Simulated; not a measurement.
# HBr: one contact scaled

One table from this session's results is given with a row withheld; the runs are named, their logs left out.

Method: DFT r²SCAN, with the methods named in each step.

5 further runs of the same task are left out: 5 that didn't finish.

## The structure to begin with

The structure is orthorhombic, space group Cmc2_1 (No. 36). The conventional cell has a = 6.508 Å, b = 5.409 Å, c = 5.452 Å, α = 90.00°, β = 90.00°, γ = 90.00°. H (site symmetry m) has 1 Br at 1.45 Å as nearest neighbours. Br (site symmetry m) has 1 H at 1.45 Å as nearest neighbours.

Structure file:

```xyz
4
Lattice="3.2539 -2.7044 0.0000 3.2539 2.7044 0.0000 0.0000 0.0000 5.4523" Properties=species:S:1:pos:R:3 pbc="T T T"
H     3.2539    2.4019    1.7354
H     3.2539   -2.4019    4.4616
Br    3.2539    1.3596    2.7409
Br    3.2539   -1.3596    0.0148
```

Atoms are numbered in the order of the input: H1, H2, Br3, Br4.

The first run:

input.yaml reads:

```yaml
crystal:
  lattice:
    - [3.25392441, -2.70443081, 0.0]
    - [3.25392441, 2.70443081, 0.0]
    - [0.0, 0.0, 5.45230609]
  atoms:
    - { symbol: H, position: [0.05592978, 0.94407022, 0.31828762] }
    - { symbol: H, position: [0.94407022, 0.05592978, 0.81828762] }
    - { symbol: Br, position: [0.24863407, 0.75136593, 0.50271238] }
    - { symbol: Br, position: [0.75136593, 0.24863407, 0.00271238] }
kpoints:
  mp_grid: { grid: [5, 5, 4] }
scf:
  occupations: { method: fermi_dirac, width: 0.03 }
hamiltonian:
  xc: r2scan
  pseudopotentials: { kind: all_electron, lapw: { basis_error: 0.001 } }
output:
  forces: true
  stress: true
  eigenvalues: true
  populations: true
```

Command:

```sh
$ dft run input.yaml --threads 1 --pin off --max-ram 3072MiB --backend cpu --events-out ev --progress --plain --runs-dir out
```

Steps of the session up to this table: The bond as given, LAPW; Shortest bond scaled by 1, crystal datasets; Shortest bond scaled by 0.95, LAPW; Shortest bond scaled by 0.95, crystal datasets; Shortest bond scaled by 0.8, crystal datasets.

One of the session's tables, all rows but one given; the rest of the session is left out.

| method | length (Å) | force along the bond (eV/Å) | pressure (GPa) | gap on the k mesh (eV) | largest force (eV/Å) |
| --- | --- | --- | --- | --- | --- |
| LAPW | 1.376 | 1.750 | 1.44 | 5.47 | 1.800 |
| LAPW | 1.448 | -0.028 | -0.05 | 5.35 | 0.037 |
| PAW | 0.898 | 56.587 | 28.63 | 5.54 | 56.730 |
| PAW | 1.014 | 31.370 | 18.06 | 5.55 | 31.510 |
| PAW | 1.159 | 13.565 | 9.07 | 5.56 | 13.687 |
| PAW | 1.376 | 1.778 | 1.47 | 5.47 | 1.828 |
| PAW | 1.448 | -0.011 | -0.02 | 5.35 | 0.021 |
| PAW (source dft) | 0.898 | 60.146 | 30.40 | 5.54 | 60.287 |
| crystal datasets | 1.159 | ? | ? | ? | ? |
| crystal datasets | 1.376 | 1.751 | 1.44 | 5.47 | 1.801 |
| crystal datasets | 1.448 | -0.027 | -0.05 | 5.35 | 0.036 |

Estimate the missing values for crystal datasets, 1.159.

As computed: force along the bond (eV/Å): 13.550; pressure (GPa): 9.04; gap on the k mesh (eV): 5.56; largest force (eV/Å): 13.672. In the column «force along the bond (eV/Å)» it lies between PAW, 1.376 (1.778) and PAW, 1.159 (13.565).

Limits of these values: Warnings in the runs' records: crystal datasets made.

Cost: 11 timed runs behind this (inputs of 4 atoms) took 11 s to 4.1 min of wall time each (median 63 s), on one thread of Arm Neoverse V1. The hosts were shared with other jobs. The program was a development build.
